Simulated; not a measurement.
CsSnBr3 (Pm-3m) under strain

CsSnBr3 (Pm-3m) from a database of computed structures, relaxed with r2SCAN in a plane-wave code. Space group Pm-3m (No. 221), cubic; conventional cell a = 5.841 Å, 39.86 Å³ an atom. Cs has 12 Br at 4.13 Å; Sn has 6 Br at 2.92 Å; Br has 2 Sn at 2.92 Å and 4 Cs at 4.13 Å.

The axes x, y and z are those of this cell:
```
Cs Sn Br
1.0
     5.84109    0.00000    0.00000
     0.00000    5.84109    0.00000
     0.00000    0.00000    5.84109
Cs Sn Br
1 1 3
Direct
  0.00000 0.00000 0.00000
  0.50000 0.50000 0.50000
  0.50000 0.00000 0.50000
  0.50000 0.50000 0.00000
  0.00000 0.50000 0.50000
```

Unstrained: PBE gives a direct gap of 0.502 eV at R. With r2SCAN the gap is 0.680 eV and direct, at R. HSE06 gives a direct gap of 0.939 eV at R. Meshes: PBE 4×4×4, r2SCAN 4×4×4, HSE06 4×4×4. Strains are changes of length per length. After each strain the atoms were relaxed again with r2SCAN in this cell and within any symmetry left, so distortions that break it or need a larger cell weren't tested; points keep the names that they have in the unstrained zone. No spin polarisation and no zero-point or thermal motion.

Changes of the least gap in eV (an overlap counts as a negative gap):
```
                            strain  volume change (%)  space group     PBE  r2SCAN   HSE06  energy rise, r2SCAN (meV/atom)
biaxial +4.07 % in x and y, z held               +8.3       P4/mmm  +0.288  +0.307  +0.340                            20.4
          uniaxial -2.84 % along x               -2.8       P4/mmm  -0.233  -0.250  -0.258                             5.8
          uniaxial +4.47 % along y               +4.5       P4/mmm  +0.031  +0.030  +0.056                            10.4
```

Biaxial +4.07 % in x and y, z held. HSE06: the gap goes from 0.939 to 1.279 eV (+0.340 eV). Stress change with r2SCAN, compression positive: xx -1.83, yy -1.83, zz -0.56 GPa.

Uniaxial -2.84 % along x, other directions held. HSE06: the gap goes from 0.939 to 0.682 eV (-0.258 eV). Stress change with r2SCAN, compression positive: xx +1.70, yy +0.24, zz +0.24 GPa.

Uniaxial +4.47 % along y, other directions held. HSE06: the gap goes from 0.939 to 0.995 eV (+0.056 eV). Stress change with r2SCAN, compression positive: xx -0.32, yy -1.75, zz -0.32 GPa.

No spin-orbit coupling is included; it can move band edges with weight on the heavy atoms by tenths of an eV.

The meshes of the hybrids are coarse, so their gaps aren't converged to the digits shown.

Wall times with 5 atoms in the input: PBE single point (4 runs), 1.3 to 2.3 s each; r2SCAN single point (4 runs), 3.4 to 5.1 s each; HSE06 single point (4 runs), 67 to 91 s each. They ran on 4 threads of Arm Neoverse V2. Launch command: `dft run input.yaml --threads 4 --pin off --max-ram 4608MiB --backend cpu --events-out ev --progress --plain --runs-dir out`. The times give a sense of scale, and aren't a controlled comparison. The hosts were shared, so the times are rough. The program was a development build.
